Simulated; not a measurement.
**One structure, 3 elements: CrO2, CrSe2, CrTe2**

Plane-wave DFT with scalar-relativistic PAW potentials, cutoff 420 eV, Γ-centred meshes chosen by cell and gap, Gaussian smearing with energies taken to zero width. Every cell was relaxed (cell and atoms) in a run of its own, within the symmetry of its start. Functional: PBE.

All members share space group P4_2/mnm and the same sites; only the element on one set of sites changes (O, Se, Te). Members needn't be the stable form of their composition. Energies over the elements, where given, are against the elements' standard states in the same functional (H₂, N₂, O₂ and halogens uncorrected, Hg as a solid). The first member:

Space group P4_2/mnm (No. 136). a = 4.444 Å, b = 4.444 Å, c = 2.921 Å, α = 90.00°, β = 90.00°, γ = 90.00°
| atom | site | symmetry | x | y | z |
| --- | --- | --- | --- | --- | --- |
| Cr | 2b | m.mm | 0.0000 | 0.0000 | 0.5000 |
| O | 4f | m.2m | 0.1964 | 0.1964 | 0.0000 |

Task: How do size, gap and binding change down the group?

Result:
```csv
compound,V (Å³/atom),a (Å),c (Å),energy over elements (eV/atom),largest moment (μB)
CrO2,9.62,4.444,2.921,-1.904,1.75
CrSe2,20.91,5.812,3.714,-0.324,2.34
CrTe2,26.74,6.312,4.027,-0.041,2.62
```

Over the series the volume grows at each step down the group; all are metallic on the mesh; binding against the elements weakens. Less electronegative, larger anions gain less from charge transfer and lattice energy, in line with the weaker binding.

Spin-orbit coupling is left out, which matters for the bands of heavy elements. Moments started parallel, and an antiferromagnetic order may lie lower. Magnetic cells started from one order each; another order can shift an energy by tens of meV per atom.

Time and hardware: 7 timed runs behind this (inputs of 2 to 6 atoms) took 9.8 s to 3.7 min of wall time each (median 39 s), on one thread of Intel Xeon Platinum 8559C (Emerald Rapids), where recorded. Launch command of the longest: `dft run input.yaml --threads 1 --pin off --max-ram 2560MiB --backend cpu --events-out ev --progress --plain --runs-dir out`. Some hosts were shared, so the times are rough. The program was a development build.
